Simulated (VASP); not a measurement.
Crystal: Cu2O (Cuprite).

```xyz
6
Lattice="4.2600 0.0000 0.0000 0.0000 4.2600 0.0000 0.0000 0.0000 4.2600" Properties=species:S:1:pos:R:3 pbc="T T T"
Cu    3.1950    1.0650    3.1950
Cu    3.1950    3.1950    1.0650
Cu    1.0650    3.1950    3.1950
Cu    1.0650    1.0650    1.0650
O     2.1300    2.1300    2.1300
O     0.0000    0.0000    0.0000
```

| Item | Value |
| --- | --- |
| Program | VASP 6.6.1 |
| Task | relaxation of cell and atoms |
| Functional | vdW-DF |
| Potentials or basis | VASP PAW PBE potentials, release 64 (Cu, O) |
| Cutoff | 600 eV |
| k mesh | 6 × 6 × 6 |
| Occupations | fermi-dirac, width 0.05 eV |
| Spin | no spin polarisation |

At the start: pressure 10.1 GPa; volume 12.88 Å³/atom.

Problem. Where does the relaxation end?

Solution. Over 4 steps the energy falls by 34.1 meV/atom and the volume is 14.06 Å³/atom (+9.1 %); space group Pn-3m (No. 224, to 0.05 Å).

The path:
```
step  energy change (eV)  largest force (eV/Å)  pressure (GPa)  volume (Å³)
   1              0.0000                0.0000           10.06        77.31
   2             -0.1866                0.0000           -1.68        86.72
   3             -0.2047                0.0000           -0.13        84.52
   4             -0.2048                0.0000            0.03        84.37
```

Final structure:
```
CELL_PARAMETERS angstrom
4.38599 0.00000 0.00000
0.00000 4.38599 0.00000
0.00000 0.00000 4.38599
ATOMIC_POSITIONS crystal
Cu 0.75000 0.25000 0.75000
Cu 0.75000 0.75000 0.25000
Cu 0.25000 0.75000 0.75000
Cu 0.25000 0.25000 0.25000
O 0.50000 0.50000 0.50000
O 0.00000 0.00000 0.00000
```

Caveat: the PAW data sets were made with another functional, which shifts forces and pressure a little.

Cost: the vdW-DF cell relaxation behind this (6 atoms in its input) needed 9.7 min on one MPI rank of Intel Xeon Platinum 8375C (Ice Lake). Launch command: `mpirun -np 1 vasp_std > vasp.out`. The host was shared with other jobs, which can slow a run.
